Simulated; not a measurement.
## LaSe: strain and displacement

```
CELL_PARAMETERS angstrom
0.00000 3.05145 3.05145
3.05145 0.00000 3.05145
3.05145 3.05145 0.00000
ATOMIC_POSITIONS crystal
La 0.00000 0.00000 0.00000
Se 0.50000 0.50000 0.50000
```

Atoms are numbered in the order listed.

Structure from Materials Project entry mp-1161 (possibly hypothetical), not relaxed further.

No spin–orbit coupling, which matters for the heavy atoms here.

Theory: DFT, r2SCAN, all-electron PAW with datasets made for the crystal, scalar-relativistic.

Settings: a Γ-centred 12×12×12 k mesh, Fermi–Dirac smearing of 0.08 eV, cutoff 260 eV (chosen by the program for this cell), no spin polarisation.

The unchanged cell is at 0.19 GPa.

In a metal, stresses and small energies carry noise from the k mesh.

x, y and z are the Cartesian axes of the cell as listed; fractional coordinates follow a strain, and an engineering shear is twice the off-diagonal strain component.

With z strained by +4 % at fixed volume: energy change +30 meV/atom; stress change (xx, yy, zz, yz, xz, xy) 3.46, 3.46, -4.98, 0.00, 0.00, 0.00 GPa, compression positive.

(1) With this change (equal xy, yz and zx engineering shear strains of -2 %), what becomes of the energy and stress?

(2) With this change (atom 1 (La) moved by (0.1155, 0.1155, 0.1155) Å), what becomes of the energy and stress and forces?

(3) What force constant does this one finite step give for La1 along its displacement (all its periodic images move with it)?

Answers

(1) Energy change +2 meV/atom; stress change (xx, yy, zz, yz, xz, xy) 0.00, 0.00, 0.00, 0.38, 0.38, 0.38 GPa, compression positive.

(2) Energy change +60 meV/atom; stress change (xx, yy, zz, yz, xz, xy) 1.01, 1.01, 1.01, -0.28, -0.28, -0.28 GPa, compression positive; change of the force on La1 (-0.687, -0.687, -0.687) eV/Å.

(3) k = −ΔF·u/|u|² = 5.95 eV/Å², so the force pulls the atom back.

Run times: 4 timed runs behind this (inputs of 2 atoms) took 29 to 57 s of wall time each, on one thread (processor not recorded). Launch command of the longest: `dft run input.yaml --threads 1 --pin off --max-ram 2048MiB --backend cpu --events-out ev --progress --plain --runs-dir out`. The program was a development build.
